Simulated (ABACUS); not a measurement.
Crystal: SnP.

```
Sn P
1.0
    -1.92034    1.92034    3.03504
     1.92034   -1.92034    3.03504
     1.92034    1.92034   -3.03504
Sn P
1 1
Direct
  0.00061 0.00061 0.00000
  0.57139 0.57139 0.00000
```

The cell comes from a database or a generator and needn't be the stable form of this composition.

Base run:

| Item | Value |
| --- | --- |
| Program | ABACUS 3.10.1 |
| Functional | PBE |
| Potentials or basis | PseudoDojo NC SR 0.4.1 PBE standard |
| Cutoff | 1361 eV |
| Density cutoff | 5442 eV |
| Basis | DZP LCAO (the cutoffs set its grid) |
| k mesh | 10 × 10 × 10 |
| Occupations | fermi-dirac, width 0.05 eV |
| Spin | no spin polarisation |

Its results: band gap on the k mesh none (metal or under the smearing width); pressure 2.7 GPa; largest force 0.218 eV/Å.

Q: The run is repeated on the same cell with these changes: basis from DZP LCAO (the cutoffs set its grid) to TZDP LCAO (the cutoffs set its grid); orbital files from Sn Sn_confined-atom_8au_2s2p2d.orb, P P_confined-atom_7au_2s2p1d.orb to Sn Sn_confined-atom_8au_3s3p3d1f.orb, P P_confined-atom_7au_3s3p2d1f.orb. What comes out?

A: Band gap on the k mesh none (metal or under the smearing width); pressure 1.8 GPa; largest force 0.159 eV/Å.

Caveats: the atomic orbitals were generated for these runs and aren't a published set; the basis of atomic orbitals isn't converged, which shifts pressures, moduli and gaps.

Time and hardware: of two timed runs behind this (PBE single point; inputs of 2 atoms), the shorter took 4.7 s of wall time and the longer 12 s, on 4 MPI ranks of Intel Xeon Platinum 8581C (Emerald Rapids). Launch command: `OMP_NUM_THREADS=1 mpirun -np 4 abacus > log`. The hosts were shared with other jobs.
